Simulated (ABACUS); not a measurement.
# BaO (Fm-3m) in ABACUS: a series of runs

Runs on BaO. Level: PBE. Tasks: single point.

Program: ABACUS 3.10.1. These are calculated values, not measurements. Logs are shortened: lines on timing, memory, paths and dates and some standing lists are left out, and cuts for length are marked.

## (1) The structure

It takes space group Fm-3m (No. 225, cubic). Conventional cell: a = 5.500 Å, b = 5.500 Å, c = 5.500 Å, α = 90.00°, β = 90.00°, γ = 90.00°. Ba (site symmetry m-3m) is surrounded by 6 O at 2.75 Å. Around O (site symmetry m-3m) lie 6 Ba at 2.75 Å.

## (2) Single point, PBE

Contents of run_abacus.py:

```python
"""ABACUS run from a structure file: ASE reads it, the script writes STRU, KPT and INPUT."""
import re
import subprocess
import spglib
from ase import Atoms
from ase.io import read
from ase.units import Bohr

atoms = read("BaO.cif")
cell, frac, numbers = spglib.standardize_cell((atoms.cell[:], atoms.get_scaled_positions(), atoms.numbers), to_primitive=True, symprec=1e-4)
atoms = Atoms(numbers=numbers, cell=cell, scaled_positions=frac, pbc=True)  # the primitive cell
atoms = atoms[(-atoms.numbers).argsort(kind="stable")]  # ABACUS lists atoms element by element
pseudo = {'Ba': 'Ba.upf', 'O': 'O.upf'}
orbital = {'Ba': 'Ba_confined-atom_9au_2s1p.orb', 'O': 'O_confined-atom_6au_1s1p.orb'}
magmoms = None
kmesh = [6, 6, 6]
params = {
    'suffix': 'BaO',
    'calculation': 'scf',
    'basis_type': 'lcao',
    'pseudo_dir': './',
    'orbital_dir': './',
    'symmetry': 1,
    'dft_functional': 'pbe',
    'ecutwfc': 100,
    'pseudo_rcut': 7,
    'nspin': 1,
    'nbands': 9,
    'ks_solver': 'genelpa',
    'smearing_method': 'fd',
    'smearing_sigma': 0.00367493,
    'scf_thr': 1e-07,
    'scf_nmax': 100,
    'mixing_type': 'broyden',
    'mixing_beta': 0.7,
    'cal_force': 1,
    'cal_stress': 1,
    'out_mul': 1,
}

symbols = atoms.get_chemical_symbols()
elements = list(dict.fromkeys(symbols))
lines = ["ATOMIC_SPECIES"] + [f"{e} {atoms.get_masses()[symbols.index(e)]:.4f} {pseudo[e]}" for e in elements]
if orbital:
    lines += ["", "NUMERICAL_ORBITAL"] + [orbital[e] for e in elements]
lines += ["", "LATTICE_CONSTANT", f"{1 / Bohr:.10f}", "", "LATTICE_VECTORS"]
lines += [" ".join(f"{x:.10f}" for x in v) for v in atoms.cell]
lines += ["", "ATOMIC_POSITIONS", "Direct"]
for e in elements:
    lines += ["", e, "0.0", str(symbols.count(e))]
    for i, p in enumerate(atoms.get_scaled_positions(wrap=False)):
        if symbols[i] == e:
            mag = "" if magmoms is None else " mag " + " ".join(str(x) for x in (magmoms[i] if isinstance(magmoms[i], list) else [magmoms[i]]))
            lines.append(" ".join(f"{x:.10f}" for x in p) + " 1 1 1" + mag)
open("STRU", "w").write("\n".join(lines) + "\n")
open("KPT", "w").write("K_POINTS\n0\nGamma\n%d %d %d 0 0 0\n" % tuple(kmesh))
open("INPUT", "w").write("INPUT_PARAMETERS\n" + "".join(f"{k:<20s}{v}\n" for k, v in params.items()))

done = subprocess.run(['mpirun', '-np', '4', 'abacus'])
if done.returncode:
    raise SystemExit(done.returncode)
log = open("OUT.BaO/running_scf.log").read()
print("final energy (eV):", re.findall(r"FINAL_ETOT_IS (\S+)", log))
```

Contents of BaO.cif:

```cif
data_BaO
_cell_length_a 5.50000000
_cell_length_b 5.50000000
_cell_length_c 5.50000000
_cell_angle_alpha 90.00000000
_cell_angle_beta 90.00000000
_cell_angle_gamma 90.00000000
_space_group_name_H-M_alt 'Fm-3m'
_space_group_name_Hall '-F 4 2 3'
_space_group_IT_number 225
loop_
_space_group_symop_operation_xyz
'x,y,z'
'-x,-y,-z'
'-y,x,z'
'y,-x,-z'
'-x,-y,z'
'x,y,-z'
'y,-x,z'
'-y,x,-z'
'x,-y,-z'
'-x,y,z'
'-y,-x,-z'
'y,x,z'
'-x,y,-z'
'x,-y,z'
'y,x,-z'
'-y,-x,z'
'z,x,y'
'-z,-x,-y'
'z,-y,x'
'-z,y,-x'
'z,-x,-y'
'-z,x,y'
'z,y,-x'
'-z,-y,x'
'-z,x,-y'
'z,-x,y'
'-z,-y,-x'
'z,y,x'
'-z,-x,y'
'z,x,-y'
'-z,y,x'
'z,-y,-x'
'y,z,x'
'-y,-z,-x'
'x,z,-y'
'-x,-z,y'
'-y,z,-x'
'y,-z,x'
'-x,z,y'
'x,-z,-y'
'-y,-z,x'
'y,z,-x'
'-x,-z,-y'
'x,z,y'
'y,-z,-x'
'-y,z,x'
'x,-z,y'
'-x,z,-y'
'x,y+1/2,z+1/2'
'-x,-y+1/2,-z+1/2'
'-y,x+1/2,z+1/2'
'y,-x+1/2,-z+1/2'
[... 63 lines left out ...]
'-z+1/2,y,-x+1/2'
'z+1/2,-x,-y+1/2'
'-z+1/2,x,y+1/2'
'z+1/2,y,-x+1/2'
'-z+1/2,-y,x+1/2'
'-z+1/2,x,-y+1/2'
'z+1/2,-x,y+1/2'
'-z+1/2,-y,-x+1/2'
'z+1/2,y,x+1/2'
'-z+1/2,-x,y+1/2'
'z+1/2,x,-y+1/2'
'-z+1/2,y,x+1/2'
'z+1/2,-y,-x+1/2'
'y+1/2,z,x+1/2'
'-y+1/2,-z,-x+1/2'
'x+1/2,z,-y+1/2'
'-x+1/2,-z,y+1/2'
'-y+1/2,z,-x+1/2'
'y+1/2,-z,x+1/2'
'-x+1/2,z,y+1/2'
'x+1/2,-z,-y+1/2'
'-y+1/2,-z,x+1/2'
'y+1/2,z,-x+1/2'
'-x+1/2,-z,-y+1/2'
'x+1/2,z,y+1/2'
'y+1/2,-z,-x+1/2'
'-y+1/2,z,x+1/2'
'x+1/2,-z,y+1/2'
'-x+1/2,z,-y+1/2'
'x+1/2,y+1/2,z'
'-x+1/2,-y+1/2,-z'
'-y+1/2,x+1/2,z'
'y+1/2,-x+1/2,-z'
'-x+1/2,-y+1/2,z'
'x+1/2,y+1/2,-z'
'y+1/2,-x+1/2,z'
'-y+1/2,x+1/2,-z'
'x+1/2,-y+1/2,-z'
'-x+1/2,y+1/2,z'
'-y+1/2,-x+1/2,-z'
'y+1/2,x+1/2,z'
'-x+1/2,y+1/2,-z'
'x+1/2,-y+1/2,z'
'y+1/2,x+1/2,-z'
'-y+1/2,-x+1/2,z'
'z+1/2,x+1/2,y'
'-z+1/2,-x+1/2,-y'
'z+1/2,-y+1/2,x'
'-z+1/2,y+1/2,-x'
'z+1/2,-x+1/2,-y'
'-z+1/2,x+1/2,y'
'z+1/2,y+1/2,-x'
'-z+1/2,-y+1/2,x'
'-z+1/2,x+1/2,-y'
'z+1/2,-x+1/2,y'
'-z+1/2,-y+1/2,-x'
'z+1/2,y+1/2,x'
'-z+1/2,-x+1/2,y'
'z+1/2,x+1/2,-y'
'-z+1/2,y+1/2,x'
'z+1/2,-y+1/2,-x'
'y+1/2,z+1/2,x'
'-y+1/2,-z+1/2,-x'
'x+1/2,z+1/2,-y'
'-x+1/2,-z+1/2,y'
'-y+1/2,z+1/2,-x'
'y+1/2,-z+1/2,x'
'-x+1/2,z+1/2,y'
'x+1/2,-z+1/2,-y'
'-y+1/2,-z+1/2,x'
'y+1/2,z+1/2,-x'
'-x+1/2,-z+1/2,-y'
'x+1/2,z+1/2,y'
'y+1/2,-z+1/2,-x'
'-y+1/2,z+1/2,x'
'x+1/2,-z+1/2,y'
'-x+1/2,z+1/2,-y'
loop_
_atom_site_label
_atom_site_type_symbol
_atom_site_symmetry_multiplicity
_atom_site_Wyckoff_symbol
_atom_site_fract_x
_atom_site_fract_y
_atom_site_fract_z
_atom_site_occupancy
Ba1 Ba 4 a 0.0000000000 0.0000000000 0.0000000000 1
O1 O 4 b 0.5000000000 0.0000000000 0.0000000000 1
```

Potentials or basis: PseudoDojo NC SR 0.4.1 PBE standard, SZ LCAO (the cutoffs set its grid).

The run is started by

```console
$ OMP_NUM_THREADS=1 python run_abacus.py > log
```

running log:

```text
ABACUS v3.10.1

               Atomic-orbital Based Ab-initio Computation at UStc

 ------------------------------------------------------------------------------------

 READING GENERAL INFORMATION
                           global_out_dir = OUT.BaO/
                           global_in_card = INPUT
                               pseudo_dir = ./
                              orbital_dir = ./
                                    DSIZE = 4
                                    GSIZE = 1

 READING UNITCELL INFORMATION
                                    ntype = 2
                  lattice constant (Bohr) = 1.88973
              lattice constant (Angstrom) = 1

 READING ATOM TYPE 1
                               atom label = Ba
                      L=0, number of zeta = 2
                      L=1, number of zeta = 1
             number of atom for this type = 1

 READING ATOM TYPE 2
                               atom label = O
                      L=0, number of zeta = 1
                      L=1, number of zeta = 1
             number of atom for this type = 1

                        TOTAL ATOM NUMBER = 2
DIRECT COORDINATES
    atom                   x                   y                   z     mag                  vx                  vy                  vz
taud_Ba1            0.0000000000        0.0000000000        0.0000000000  0.0000        0.0000000000        0.0000000000        0.0000000000
taud_O1            0.5000000000        0.5000000000        0.5000000000  0.0000        0.0000000000        0.0000000000        0.0000000000

                          Volume (Bohr^3) = 280.689
                             Volume (A^3) = 41.5937

 Lattice vectors: (Cartesian coordinate: in unit of a_0)
                   +0               +2.75               +2.75
                +2.75                  +0               +2.75
                +2.75               +2.75                  +0
 Reciprocal vectors: (Cartesian coordinate: in unit of 2 pi/a_0)
            -0.181818           +0.181818           +0.181818
            +0.181818           -0.181818           +0.181818
            +0.181818           +0.181818           -0.181818
 The esolver type has been set to : ksdft_lcao

                PAO radial cut off (Bohr) = 7

 Read in pseudopotential file is Ba.upf
                     pseudopotential type = NC
          exchange-correlation functional = PBE
                 nonlocal core correction = 1
                        valence electrons = 10
                                     lmax = 2
                           number of zeta = 3
                     number of projectors = 6
                           L of projector = 0
[... 5 lines left out ...]
                PAO radial cut off (Bohr) = 7

 Read in pseudopotential file is O.upf
                     pseudopotential type = NC
[... 157 lines left out ...]
 -------------------------------------------
 SELF-CONSISTENT
 -------------------------------------------

 SETUP SEARCHING RADIUS FOR PROGRAM TO SEARCH ADJACENT ATOMS
                  longest orb rcut (Bohr) = 9
   longest nonlocal projector rcut (Bohr) = 2.18
                     search radius (Bohr) = 22.4
              searching radius is (Bohr)) = 22.4
         searching radius unit is (Bohr)) = 1.89
                         PeriodicBoundary = 1
                        Radius(unit:lat0) = 11.8
                                   glayer = [ 5, 5, 5 ]
                             glayer_minus = [ 4, 4, 4 ]

Find the coordinate range of the input atom(unit:lat0).
                                  min_tau = [ -22, -22, -22 ]
                                  max_tau = [ 24.8, 24.8, 24.8 ]
                                BoxNumber = [ 9, 9, 9 ]

 SETUP EXTENDED REAL SPACE GRID FOR GRID INTEGRATION
                          real space grid = [ 48, 48, 48 ]
                 big cell numbers in grid = [ 12, 12, 12 ]
             meshcell numbers in big cell = [ 4, 4, 4 ]
                        extended fft grid = [ 18, 18, 18 ]
                dimension of extened grid = [ 49, 49, 49 ]
                            UnitCellTotal = 125
              Atom number in sub-FFT-grid = 2
    Local orbitals number in sub-FFT-grid = 9
                                ParaV.nnr = 1873
                                 init_chg = atomic

 LCAO ALGORITHM --------------- ION=   1  ELEC=   1--------------------------------

 Density error is 0.184925161204
----------------------------------------------------------
     Energy           Rydberg                 eV
----------------------------------------------------------
 E_KohnSham     -88.6443771649       -1206.0686251039
 E_Harris       -83.8166827109       -1140.3844723259
 E_Fermi        0.5301203083         7.2126568180
----------------------------------------------------------
[... 80 lines left out ...]
 Density error is 4.30843462689e-08
----------------------------------------------------------
     Energy           Rydberg                 eV
----------------------------------------------------------
 E_KohnSham     -88.9216566892       -1209.8412065728
 E_KS(sigma->0) -88.9215847930       -1209.8402283748
 E_Harris       -88.9216552365       -1209.8411868076
 E_band         2.1460467564         29.1984640621
 E_one_elec     -10.6094765336       -144.3493336543
 E_Hartree      16.7440606842        227.8146329625
 E_xc           -22.4809639284       -305.8692059581
 E_Ewald        -72.5751331190       -987.4353435270
 E_entropy(-TS) -0.0001437924        -0.0019563960
 E_descf        0.0000000000         0.0000000000
 E_exx          0.0000000000         0.0000000000
 E_Fermi        1.0690516988         14.5451945606
----------------------------------------------------------

 charge density convergence is achieved
 final etot is -1209.8412066 eV
 EFERMI = 14.545194561 eV

 STATE ENERGY(eV) AND OCCUPATIONS    NSPIN == 1
 1/16 kpoint (Cartesian) = 0.0000 0.0000 0.0000 (1171 pws)
       1       -17.3748     0.00925926
       2       -1.82074     0.00925926
       3       -1.82074     0.00925926
       4       -1.82074     0.00925926
       5       -1.19200     0.00925926
       6        14.0454     0.00925884
       7        14.0454     0.00925884
       8        14.0454     0.00925884
       9        14.3303     0.00913509
[... 45 lines left out ...]
 6/16 kpoint (Cartesian) = 0.030303 0.030303 0.090909 (1181 pws)
       1       -17.1962       0.222222
       2       -3.49563       0.222222
       3       -2.07210       0.222222
       4       -2.07147       0.222222
       5       0.145763       0.222222
       6        11.8984       0.222222
       7        13.8226       0.222222
       8        13.9452       0.222221
       9        18.0107    1.76098e-31

[... levels at 10 further k points ...]

 correction force for each atom along direction 1 is 6.42200e-15
 correction force for each atom along direction 2 is 8.00909e-15
 correction force for each atom along direction 3 is 1.11193e-14
------------------------------------------------------------------------------------------
 TOTAL-FORCE (eV/Angstrom)
------------------------------------------------------------------------------------------
                       Ba1         0.0000000000         0.0000000000         0.0000000000
                        O1         0.0000000000         0.0000000000         0.0000000000
------------------------------------------------------------------------------------------

----------------------------------------------------------------
 TOTAL-STRESS (KBAR)
----------------------------------------------------------------
       271.2733249972         0.0000000000        -0.0000000000
         0.0000000000       271.2733249972        -0.0000000000
         0.0000000000        -0.0000000000       271.2733249972
----------------------------------------------------------------
 TOTAL-PRESSURE: 271.273325 KBAR

 --------------------------------------------
 !FINAL_ETOT_IS -1209.8412065728323341 eV
 --------------------------------------------
```

Run time: 1.8 s. Hardware: 4 MPI ranks of Intel Xeon 6975P-C (Granite Rapids), shared host; peak memory 0.36 GiB.

These settings aren't checked as converged: the numbers below hold their error.

What came out:

| Item | Value |
| --- | --- |
| Free energy | -1209.8412 eV |
| Pressure | 27.1 GPa |
| Band gap on the k mesh | none (metal or under the smearing width) |
| Mulliken charges | Ba +1.08; O -1.08 e |

Caveat: the atomic orbitals were generated for these runs and aren't a published set; Mulliken charges move with the basis; this release of the barium file is off; the basis of atomic orbitals isn't converged, which shifts pressures, moduli and gaps.

[end of part 1 of 2]
